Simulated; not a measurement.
## Li2ZrO3: the gap from level to level

A database entry relaxed whole under r2SCAN at zero pressure (C2/c, No. 15):

```yaml
crystal:
  lattice:
    - [2.68484, -4.51733, 0.00828]
    - [2.68484, 4.51733, 0.00828]
    - [-2.04149, 0.00000, 4.99604]
  atoms:
    - { symbol: Li, position: [0.25866, 0.74134, 0.25000] }
    - { symbol: Li, position: [0.74134, 0.25866, 0.75000] }
    - { symbol: Li, position: [0.57535, 0.42465, 0.25000] }
    - { symbol: Li, position: [0.42465, 0.57535, 0.75000] }
    - { symbol: Zr, position: [0.90872, 0.09128, 0.25000] }
    - { symbol: Zr, position: [0.09128, 0.90872, 0.75000] }
    - { symbol: O, position: [0.00000, 0.50000, 0.50000] }
    - { symbol: O, position: [0.50000, 0.00000, 0.00000] }
    - { symbol: O, position: [0.69342, 0.84474, 0.48727] }
    - { symbol: O, position: [0.15526, 0.30658, 0.01273] }
    - { symbol: O, position: [0.30658, 0.15526, 0.51273] }
    - { symbol: O, position: [0.84474, 0.69342, 0.98727] }
```

Its volume is 10.11 Å³ an atom, -0.7 % against the entry's 10.18, a cell as deposited in COD (2002).

Single points on this cell with plane-wave PAW DFT (r2SCAN 500 eV, hybrids 420 eV; fermi-dirac occupations of width 0.020 eV; no moments): r2SCAN on a 4×4×4 Γ-centred mesh; HSE06 on a 2×2×2 Γ-centred mesh; PBE0 on a 2×2×2 Γ-centred mesh.

**Question.** How do gap, pressure and charges move from level to level?

**Answer.** The runs give:

| level | gap (eV), or kind | pressure (GPa) | Bader charge of Li (e) | Bader charge of Zr (e) | Bader charge of O (e) |
| --- | --- | --- | --- | --- | --- |
| r2SCAN | 4.47 | 0.0 | +0.90 | +2.61 | -1.47 |
| HSE06 | 5.52 | -1.6 | +0.90 | +2.66 | -1.48 |
| PBE0 | 6.28 | -1.5 | +0.90 | +2.66 | -1.49 |

Under r2SCAN the gap is 4.47 eV, over mesh and band path. HSE06 moves it by +1.05 eV and PBE0 by +1.81 eV; PBE0 keeps its exact exchange at long range, which widens the gap over HSE06's by 0.76 eV on their common mesh. The charge on Zr goes from +2.61 to +2.66 e under HSE06.

Caveats: the relaxation kept the start's symmetry; HSE06 is read on its mesh and at the zone's corners, PBE0 on its mesh alone; hybrid pressures are good to a few tenths of a GPa; pressure is positive in compression.

Time and hardware: 4 timed runs behind this (inputs of 12 atoms) needed 12 to 26 s of wall time each, on 4 threads of AMD EPYC 9R45 (Zen 5). Launch command: `dft run input.yaml --threads 4 --pin off --max-ram 10240MiB --backend cpu --events-out ev --progress --plain --runs-dir out`. The hosts were shared, so the times are rough. The program was a development build.
